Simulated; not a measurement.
BePd: do energies and stresses tell the same story?

Computed with DFT r2SCAN, scalar-relativistic, plane waves, PAW.

Settings: cutoff 500 eV, Γ-centred mesh 14×14×14 on the computed 2-atom cell, Gaussian smearing of 0.10 eV; no spin polarisation.

Relaxed cell: Pm-3m, a = 2.812 Å, b = 2.812 Å, c = 2.812 Å, α = 90.00°, β = 90.00°, γ = 90.00°, 2 atoms in the primitive cell. Whether it is the stable form of this composition wasn't checked.

Energies at zero smearing and pressures from the stress tensor, at volumes with shape and atoms relaxed:
| V (Å³/atom) | E − E(first) (meV/atom) | P (GPa) |
| --- | --- | --- |
| 10.451 | 0.00 | 13.28 |
| 10.785 | -19.91 | 6.10 |
| 11.118 | -26.09 | 0.03 |
| 11.452 | -20.67 | -5.09 |
| 11.785 | -5.43 | -9.42 |

**Question.** Check P = −dE/dV between neighbouring volumes, and get the bulk modulus from the pressures alone.

**Answer.** With 1 eV/Å³ = 160.2 GPa:
```csv
middle V (Å³/atom),−ΔE/ΔV (GPa),mean P (GPa)
10.618,9.564,9.685
10.951,2.969,3.063
11.285,-2.607,-2.532
11.619,-7.319,-7.260
```

The two differ by 0.12 GPa at most. The mean of two end pressures misses the average over a step by about ΔV² P″/12, up to 0.10 GPa here; with that taken off 0.02 GPa remains. Around V = 11.118 Å³/atom, the two neighbours give B = −V ΔP/ΔV = 11.118 × 11.19 / 0.667 = 186.5 GPa, against B0 = 185.2 GPa from the Birch–Murnaghan fit of the energies.

Cost: 6 runs of about 0.96 core-minutes in all, on Arm Neoverse V2 (shared hosts).